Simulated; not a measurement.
In2Au: the effect of functional

The system is In2Au.

```
Au In
1.0
     0.00000    3.25100    3.25100
     3.25100    0.00000    3.25100
     3.25100    3.25100    0.00000
Au In
1 2
Direct
  0.00000 0.00000 0.00000
  0.75000 0.75000 0.75000
  0.25000 0.25000 0.25000
```

Alike in all runs:

* Program: an electronic-structure code
* Task: band structure
* Potentials or basis: all-electron LAPW, scalar-relativistic
* Cutoff: 240 eV (chosen from the basis error)
* Basis error allowed: 0.002 eV/atom
* k mesh: 7 × 7 × 7
* Occupations: fermi-dirac, width 0.05 eV
* Spin: no spin polarisation

**Question.** One run gave: pressure -0.8 GPa. Which functional did it use?
A. PBEsol
B. r2SCAN
C. LDA

**Answer.** C.

```tsv
functional	pressure (GPa)
PBEsol	1.5
LDA	-0.8
r2SCAN	2.5
```

Timing: 3 timed runs behind this (inputs of 3 atoms) took 20 to 23 s of wall time each, on 2 threads of Arm Neoverse V1. The hosts were shared, and the program was a development build.
